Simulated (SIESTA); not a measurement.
Fe2O3 (Hematite):

```
CELL_PARAMETERS angstrom
2.51900 1.45435 4.59067
-2.51900 1.45435 4.59067
0.00000 -2.90869 4.59067
ATOMIC_POSITIONS crystal
Fe 0.35530 0.35530 0.35530
Fe 0.14470 0.14470 0.14470
Fe 0.64470 0.64470 0.64470
Fe 0.85530 0.85530 0.85530
O 0.55590 0.25000 0.94410
O 0.25000 0.94410 0.55590
O 0.94410 0.55590 0.25000
O 0.44410 0.75000 0.05590
O 0.75000 0.05590 0.44410
O 0.05590 0.44410 0.75000
```

Base run:

```yaml
Program: SIESTA 5.4.2
Functional: PBE
Potentials_or_basis: SG15 1.2 (PBE files) or PseudoDojo by element
Basis: DZP (energy shift 0.003 Ry; two zetas on semicore shells)
Grid_cutoff: 800 Ry
Energy_shift: 0.003 Ry
k_mesh: 5 × 5 × 5
Occupations: fermi-dirac, width 0.05 eV
Spin: collinear spin, ferromagnetic start
Starting_moments: "[3.0, 3.0, 3.0, 3.0, 0.0, 0.0, 0.0, 0.0, 0.0, 0.0] μB"
```

Its results: band gap on the k mesh none (metal or under the smearing width); pressure 2.4 GPa; net moment 15.23 μB per cell; site moments Fe +3.45; O +0.24 μB; largest force 0.609 eV/Å.

**Question.** The run is repeated on the same cell with these changes: functional from PBE to BLYP; potentials or basis from SG15 1.2 (PBE files) or PseudoDojo by element to PseudoDojo 0.4 standard (PBE files). What comes out?

**Answer.** Band gap on the k mesh none (metal or under the smearing width); pressure 5.2 GPa; net moment 14.25 μB per cell; site moments Fe +3.27; O +0.20 μB; largest force 0.745 eV/Å.

Caveats: the basis of atomic orbitals isn't converged, which shifts pressures, moduli and gaps; semilocal functionals often make such compounds metallic where correlation or magnetic order opens a gap, which also shifts bond lengths; only a ferromagnetic start was run, and an antiferromagnetic order may lie lower in energy; short orbitals over semicore shells can move pressures by several GPa (some runs); the potentials were made for another functional, which shifts forces and pressure (some runs).

Wall time of the runs with 10 atoms in the input: PBE band structure, 3.9 min on one thread of Intel Xeon 6975P-C (Granite Rapids); BLYP band structure, 7.8 min on one thread of AMD EPYC 7R43 (Zen 3). Launch command: `siesta Fe2O3.fdf > Fe2O3.out 2>&1`. Each time covers all that its run computed. The hosts were shared with other jobs, which can slow a run.
